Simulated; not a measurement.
ZrO2, 12 atoms in the cell. The structure is orthorhombic, space group Pca2_1 (No. 29). Conventional cell: a = 5.260 Å, b = 5.068 Å, c = 5.077 Å, α = 90.00°, β = 90.00°, γ = 90.00°. Zr (site symmetry 1) has 7 O at 2.05 to 2.26 Å as nearest neighbours. Around O (site symmetry 1) lie 4 Zr at 2.11 to 2.26 Å. O (site symmetry 1) is surrounded by 3 Zr at 2.05 to 2.15 Å. Measurements of this composition are mostly on another form, of space group No. 14.

* Program: an electronic-structure code
* Task: relaxation of cell and atoms
* Functional: revPBE
* Dispersion: D4
* Potentials or basis: built-in PAW
* Cutoff: 420 eV (not typed: the program's choice for these potentials)
* k mesh: 5 × 5 × 5
* Occupations: fermi-dirac, width 0.05 eV
* Spin: no spin polarisation

Potentials or basis: built-in PAW.

Launch:

```sh
$ dft run input.yaml --threads 4 --pin off --max-ram 11264MiB --backend cpu --events-out ev --progress --plain --runs-dir out
```

Hardware: 4 threads of AMD EPYC 9R45 96-Core Processor (Zen 5), with other jobs on the host.

Q: How long does it take, and how much memory?

A: It took 14 s on 4 threads of AMD EPYC 9R45 96-Core Processor (Zen 5) (shared host), peak memory 0.66 GiB. Counts: scf iterations 39, plane waves 2625, k points 27, bands 60, ion steps 7.
